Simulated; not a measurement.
Input and command of a plane-wave DFT calculation:

```yaml
crystal:
  lattice:
    - [5.241564, 0.0, 0.0]
    - [0.0, 5.621276, 0.0]
    - [-0.990676, 0.0, 7.287068]
  atoms:
    - { symbol: K, position: [0.802185, 0.75, 0.763662] }
    - { symbol: K, position: [0.197815, 0.25, 0.236338] }
    - { symbol: P, position: [0.27535, 0.25, 0.759311] }
    - { symbol: P, position: [0.72465, 0.75, 0.240689] }
    - { symbol: O, position: [0.057704, 0.25, 0.59324], spin: 1.0 }
    - { symbol: O, position: [0.942296, 0.75, 0.40676], spin: 1.0 }
    - { symbol: O, position: [0.521096, 0.25, 0.664825], spin: 1.0 }
    - { symbol: O, position: [0.478904, 0.75, 0.335175], spin: 1.0 }
    - { symbol: O, position: [0.250823, 0.027957, 0.878319], spin: 1.0 }
    - { symbol: O, position: [0.749177, 0.527957, 0.121681], spin: 1.0 }
    - { symbol: O, position: [0.749177, 0.972043, 0.121681], spin: 1.0 }
    - { symbol: O, position: [0.250823, 0.472043, 0.878319], spin: 1.0 }
basis:
  ecutwfc: 420
kpoints:
  mp_grid: { grid: [4, 4, 4] }
hamiltonian:
  xc: pbe
scf:
  occupations: { method: gaussian, width: 0.1 }
  lower_state_search: "off"
output:
  forces: true
  stress: true
  eigenvalues: true
  populations: true
magnetization:
  spin_polarized: true
```

```bash
dft run input.yaml --threads 1 --pin off --max-ram 2560MiB --backend cpu --events-out ev --progress --plain --runs-dir out
```

Processor: Arm Neoverse V2, 1 thread, on a host shared with other jobs.

Q: Estimate time, memory and problem size.

A: About 110 s on 1 thread of Arm Neoverse V2, on a shared host, peak memory 0.76 GiB. It solves 54 bands at 30 k points (the mesh reduced by symmetry) with about 4209 plane waves, in 20 SCF iterations.
